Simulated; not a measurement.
# Ionic part of the dielectric constant of CsI at 41 GPa, mode by mode

Method: DFT PBE, scalar-relativistic, plane waves, PAW. Cutoff 420 eV, 6×6×6 k-points (Γ-centred), fixed occupations. No spin polarisation. Phonons by linear response, acoustic sum rule imposed.

It takes space group Fm-3m (No. 225, cubic). The conventional cell has a = 6.130 Å, b = 6.130 Å, c = 6.130 Å, α = 90.00°, β = 90.00°, γ = 90.00°. Cs (site symmetry m-3m) has 6 I at 3.07 Å as nearest neighbours. Around I (site symmetry m-3m) lie 6 Cs at 3.07 Å.

Spin–orbit coupling is left out, which matters for heavy elements. Other phases may be more stable at this pressure.

The primitive cell has V = 57.59 Å³ and ε∞,zz = 5.261. Each polar mode adds Δε = (4.92064×10⁷/V)·S/ν² along z, with S its oscillator strength in e²/amu, ν in cm⁻¹ and V in Å³.

**Question.** From these modes, find each Δε and ε0,zz.
```json
{"ν (cm⁻¹)": "180.9", "S_zz (e²/amu)": "0.02773"}
```

**Answer.**
```csv
ν (cm⁻¹),Δε
180.9,0.72
```

The sum is 0.724, so ε0,zz = 5.99; the run's tensor has 5.99.

**Question.** Where do the longitudinal modes lie for a wave vector along z?

**Answer.** At 193 cm⁻¹. The Lyddane–Sachs–Teller product Π(ν_LO/ν_TO)² = 1.14 matches ε0/ε∞ = 1.14.

This rock-salt form isn't the usual stable structure of the compound at low pressure.

Run time: the PBE phonon run behind this took 44 s (wall time) on one thread (processor not recorded). The program was a development build.
